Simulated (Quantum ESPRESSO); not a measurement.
The system is CsGeBr3.

```
Cs Br Ge
1.0
     3.96928    2.29167    3.33497
    -3.96928    2.29167    3.33497
     0.00000   -4.58333    3.33497
Cs Br Ge
1 3 1
Direct
  0.00130 0.00130 0.00130
  0.50547 0.02867 0.50547
  0.50547 0.50547 0.02867
  0.02867 0.50547 0.50547
  0.47708 0.47708 0.47708
```

The cell comes from a database or a generator and needn't be the stable form of this composition.

Base run:

| Property | Result |
| --- | --- |
| Program | Quantum ESPRESSO 7.5 |
| Functional | PBEsol |
| Potentials or basis | GBRV 1.5 PBEsol |
| Cutoff | 612 eV |
| Density cutoff | 4898 eV |
| k mesh | 5 × 5 × 5 |
| Occupations | fermi-dirac, width 0.05 eV |
| Spin | no spin polarisation |

Its results: pressure -0.7 GPa; largest force 0.155 eV/Å.

The run is repeated on the same cell with these changes: functional from PBEsol to LDA; potentials or basis from GBRV 1.5 PBEsol to GBRV 1.5 LDA. What comes out?

Pressure -2.0 GPa; largest force 0.096 eV/Å.

Wall times with 5 atoms in the input: PBEsol single point, 70 s; LDA band structure, 3.6 min. They ran on 2 MPI ranks of Arm Neoverse V2. The times give a sense of scale, and aren't a controlled comparison. The hosts were shared with other jobs.
